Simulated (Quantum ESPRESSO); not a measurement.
# HfC (Fm-3m) in Quantum ESPRESSO: a series of runs

Aim: see how the results for HfC move with the level of theory and the settings. Levels: PBE, HSE06. Tasks: single point.

Everything below comes from runs of Quantum ESPRESSO 7.5. Logs are shortened: lines on timing, memory, paths and dates and some standing lists are left out, and cuts for length are marked.

### 1 The crystal as given

The structure is cubic, space group Fm-3m (No. 225). The conventional cell has a = 4.650 Å, b = 4.650 Å, c = 4.650 Å, α = 90.00°, β = 90.00°, γ = 90.00°. Hf (site symmetry m-3m) is surrounded by 6 C at 2.33 Å. C (site symmetry m-3m) has 6 Hf at 2.33 Å as nearest neighbours.

### 2 Single point, PBE

The input, pw.in:

```
&CONTROL
  calculation = 'scf'
  prefix = 'pwscf'
  outdir = './tmp'
  pseudo_dir = './pseudo'
  tprnfor = .true.
  tstress = .true.
  disk_io = 'nowf'
/
&SYSTEM
  ibrav = 0
  nat = 2
  ntyp = 2
  ecutwfc = 70
  nbnd = 22
  occupations = 'smearing'
  smearing = 'fd'
  degauss = 0.00367493
/
&ELECTRONS
  conv_thr = 4d-10
  electron_maxstep = 120
  mixing_beta = 0.5
/
ATOMIC_SPECIES
Hf   178.4900 Hf_ONCV_PBE-1.2.upf
C     12.0110 C_ONCV_PBE-1.2.upf
CELL_PARAMETERS angstrom
   0.0000000000    2.3250000000    2.3250000000
   2.3250000000    0.0000000000    2.3250000000
   2.3250000000    2.3250000000    0.0000000000
ATOMIC_POSITIONS crystal
Hf     0.5000000000    0.5000000000    0.5000000000
C      0.0000000000    0.0000000000    0.0000000000
K_POINTS automatic
6 6 6 0 0 0
```

Potentials or basis: SG15 PBE 1.2.

Run with:

```console
> OMP_NUM_THREADS=1 mpirun -n 2 pw.x -nk 2 -in pw.in > pw.out
```

pw.out:

```text
This program is part of the open-source Quantum ESPRESSO suite
     for quantum simulation of materials; please cite
         "P. Giannozzi et al., J. Phys.:Condens. Matter 21 395502 (2009);
         "P. Giannozzi et al., J. Phys.:Condens. Matter 29 465901 (2017);
         "P. Giannozzi et al., J. Chem. Phys. 152 154105 (2020);
     in publications or presentations arising from this work. More details at

     Message from routine setup:
     using ibrav=0 with symmetry is DISCOURAGED, use correct ibrav instead

     K-points division:     npool     =       2
     Subspace diagonalization in iterative solution of the eigenvalue problem:
     a serial algorithm will be used

     G-vector sticks info
     --------------------
     sticks:   dense  smooth     PW     G-vecs:    dense   smooth      PW
     Sum         745     745    223                13443    13443    2229

     Using Slab Decomposition

     bravais-lattice index     =            0
     lattice parameter (alat)  =       6.2135  a.u.
     unit-cell volume          =     169.6272 (a.u.)^3
     number of atoms/cell      =            2
     number of atomic types    =            2
     number of electrons       =        30.00
     number of Kohn-Sham states=           22
     kinetic-energy cutoff     =      70.0000  Ry
     charge density cutoff     =     280.0000  Ry
     scf convergence threshold =      4.0E-10
     mixing beta               =       0.5000
     number of iterations used =            8  plain     mixing
     Exchange-correlation= PBE
                           (   1   4   3   4   0   0   0)

     celldm(1)=   6.213507  celldm(2)=   0.000000  celldm(3)=   0.000000
     celldm(4)=   0.000000  celldm(5)=   0.000000  celldm(6)=   0.000000

     crystal axes: (cart. coord. in units of alat)
               a(1) = (   0.000000   0.707107   0.707107 )
               a(2) = (   0.707107   0.000000   0.707107 )
               a(3) = (   0.707107   0.707107   0.000000 )

     reciprocal axes: (cart. coord. in units 2 pi/alat)
               b(1) = ( -0.707107  0.707107  0.707107 )
               b(2) = (  0.707107 -0.707107  0.707107 )
               b(3) = (  0.707107  0.707107 -0.707107 )

     PseudoPot. # 1 for Hf read from file:
     Hf_ONCV_PBE-1.2.upf
     Pseudo is Norm-conserving, Zval = 26.0
     Generated using ONCVPSP code by D. R. Hamann
     Using radial grid of  602 points,  8 beta functions with:
                l(1) =   0
                l(2) =   0
                l(3) =   1
                l(4) =   1
                l(5) =   2
                l(6) =   2
                l(7) =   3
                l(8) =   3

     PseudoPot. # 2 for C  read from file:
     C_ONCV_PBE-1.2.upf
     Pseudo is Norm-conserving, Zval =  4.0
     Generated using ONCVPSP code by D. R. Hamann
     Using radial grid of  602 points,  4 beta functions with:
                l(1) =   0
                l(2) =   0
                l(3) =   1
                l(4) =   1

     atomic species   valence    mass     pseudopotential
     Hf               26.00   178.49000     Hf( 1.00)
     C                 4.00    12.01100     C ( 1.00)

     48 Sym. Ops., with inversion, found

   Cartesian axes

     site n.     atom                  positions (alat units)
         1        Hf     tau(   1) = (   0.7071068   0.7071068   0.7071068  )
         2        C      tau(   2) = (   0.0000000   0.0000000   0.0000000  )

     number of k points=    16  Fermi-Dirac smearing, width (Ry)=  0.0037
                       cart. coord. in units 2pi/alat
        k(    1) = (   0.0000000   0.0000000   0.0000000), wk =   0.0092593
        k(    2) = (   0.1178511   0.1178511  -0.1178511), wk =   0.0740741
        k(    3) = (   0.2357023   0.2357023  -0.2357023), wk =   0.0740741
        k(    4) = (  -0.3535534  -0.3535534   0.3535534), wk =   0.0370370
        k(    5) = (   0.2357023   0.0000000  -0.0000000), wk =   0.0555556
        k(    6) = (   0.3535534   0.1178511  -0.1178511), wk =   0.2222222
[... 8 lines left out ...]
        k(   15) = (  -0.1178511  -0.3535534   0.5892557), wk =   0.2222222
        k(   16) = (  -0.7071068   0.2357023   0.0000000), wk =   0.1111111

     Dense  grid:    13443 G-vectors     FFT dimensions: (  36,  36,  36)

     Initial potential from superposition of free atoms

     starting charge      29.8715, renormalised to      30.0000
     Starting wfcs are random

     Self-consistent Calculation

     iteration #  1     ecut=    70.00 Ry     beta= 0.50
     Davidson diagonalization with overlap
     ethr =  1.00E-02,  avg # of iterations = 10.2

     total energy              =    -458.68877769 Ry
     estimated scf accuracy    <       0.72540778 Ry
[... 64 lines left out ...]
     iteration # 11     ecut=    70.00 Ry     beta= 0.50
     Davidson diagonalization with overlap
     ethr =  4.73E-12,  avg # of iterations =  2.0

     End of self-consistent calculation

          k = 0.0000 0.0000 0.0000 (  1687 PWs)   bands (ev):

   -37.3988  -5.8185  -5.8185  -5.8185  11.5196  12.6749  12.7686  12.7686
    12.7686  12.8126  12.8126  12.8126  24.8857  24.8857  24.8857  25.1717
    25.1717  25.1717  27.2212  27.2212  30.6152  34.8192

          k = 0.1179 0.1179-0.1179 (  1687 PWs)   bands (ev):
[... 37 lines left out ...]
   -37.3589  -6.3664  -6.0131  -5.8876  12.6764  12.7184  12.7557  12.7686
    12.8001  12.8205  12.8375  14.6216  18.7836  21.1148  21.2543  27.8740
    28.0991  29.2286  31.6432  33.1589  35.1532  37.7958

          k = 0.0000-0.2357 0.2357 (  1684 PWs)   bands (ev):

   -37.3755  -6.1541  -5.9431  -5.8413  12.6188  12.6984  12.7765  12.7920
    12.7934  12.7977  12.8173  13.2767  20.6000  21.7837  22.1345  26.2849
    27.4160  28.2098  29.2592  32.8469  33.2733  38.2651

          k = 0.4714 0.0000-0.0000 (  1680 PWs)   bands (ev):
[... 13 lines left out ...]
   -37.3489  -6.2632  -6.2389  -5.9574  12.7152  12.7284  12.7488  12.7649
    12.7789  12.8229  12.8380  14.5057  19.5238  21.0596  21.6605  26.6352
    28.9155  29.5339  31.5319  33.6309  35.7832  37.0752

          k =-0.7071 0.0000 0.0000 (  1660 PWs)   bands (ev):

   -37.3455  -6.4074  -6.0490  -6.0490  12.7331  12.7574  12.7602  12.7602
    12.8226  12.8226  12.8267  13.4126  21.2059  22.0194  23.7583  23.7583
    29.1396  30.4851  30.4851  32.2656  33.1094  36.1875

          k =-0.2357-0.4714 0.7071 (  1678 PWs)   bands (ev):
[... 7 lines left out ...]
   -37.3489  -6.3246  -6.1466  -5.9883  12.7139  12.7308  12.7501  12.7615
    12.7795  12.8282  12.8332  14.5077  19.5677  21.0876  21.5089  27.5222
    27.5620  30.1246  32.2497  32.4955  35.9705  37.0122

          k =-0.7071 0.2357 0.0000 (  1668 PWs)   bands (ev):

   -37.3455  -6.3195  -6.1403  -6.0582  12.7330  12.7567  12.7587  12.7598
    12.7616  12.8236  12.8259  14.0162  21.0901  21.2851  21.4768  25.8325
    29.0398  30.4955  30.5923  32.2996  35.3608  36.9156

     the Fermi energy is    23.7080 ev

!    total energy              =    -458.97594810 Ry
     estimated scf accuracy    <          7.0E-11 Ry
     smearing contrib. (-TS)   =      -0.00029824 Ry
     internal energy E=F+TS    =    -458.97564986 Ry

     The total energy is F=E-TS. E is the sum of the following terms:
     one-electron contribution =    -131.29490265 Ry
     hartree contribution      =     101.19777372 Ry
     xc contribution           =     -42.02278171 Ry
     ewald contribution        =    -386.85573921 Ry

     convergence has been achieved in  11 iterations

     Forces acting on atoms (cartesian axes, Ry/au):

     atom    1 type  1   force =     0.00000000    0.00000000   -0.00000000
     atom    2 type  2   force =     0.00000000   -0.00000000   -0.00000000

     Total force =     0.000000     Total SCF correction =     0.000000

     Computing stress (Cartesian axis) and pressure

          total   stress  (Ry/bohr**3)                   (kbar)     P=        2.46
   0.00001676  -0.00000000  -0.00000000            2.46       -0.00       -0.00
  -0.00000000   0.00001676  -0.00000000           -0.00        2.46       -0.00
  -0.00000000  -0.00000000   0.00001676           -0.00       -0.00        2.46

=------------------------------------------------------------------------------=
   JOB DONE.
=------------------------------------------------------------------------------=
```

Run time: 8 s. Hardware: 2 MPI ranks of Arm Neoverse V1, shared host; peak memory 0.12 GiB.

What came out:

```
Free energy            : -6244.6859 eV
Band gap on the k mesh : none (metal or under the smearing width)
```

Levels at points of the mesh, in eV from the Fermi level:
```csv
k point,band 11,band 12,band 13,band 14,band 15,band 16,band 17,band 18,band 19,band 20
"(0.00, 0.00, 0.00)",-10.90,-10.90,1.18,1.18,1.18,1.46,1.46,1.46,3.51,3.51
"(0.00, 0.00, -0.50)",-10.87,-8.31,-6.04,-2.88,-2.88,5.37,5.37,5.84,6.69,11.46
"(0.00, -0.50, -0.50)",-10.88,-10.30,-2.50,-1.69,0.05,0.05,5.43,6.78,6.78,8.56
```

Caveat: the k mesh is coarse (spacing up to 0.39 Å⁻¹), so the values aren't converged; the cutoff is too short for stress, so the log's stress isn't used.

(Continued in part 2 of 2.)
